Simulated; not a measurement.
TaRu:

```
Ta Ru
1.0
     3.05300    0.00000    0.00000
     0.00000    3.05300    0.00000
     0.00000    0.00000    3.38900
Ta Ru
1 1
Direct
  0.50000 0.50000 0.50000
  0.00000 0.00000 0.00000
```

Program: an electronic-structure code. Alike in all runs: task projected density of states; potentials or basis built-in PAW; no spin polarisation; cell as given; k mesh 5 × 5 × 5; smearing fermi-dirac 0.05 eV; the mesh is coarse, so values aren't converged. Hardware: 2 threads of Arm Neoverse V2, with other jobs on the host.

Question: Order these runs on this cell by their wall time, lowest first.
A. level HSE06; cutoff (eV) 420
B. level PBEsol; cutoff (eV) 420
C. level r2SCAN; cutoff (eV) 500

Answer: B (1.3 s), C (2.7 s), A (13 s).

Caveats: all runs use coarse meshes; the density of states is complete only up to the lowest level of the last band computed.
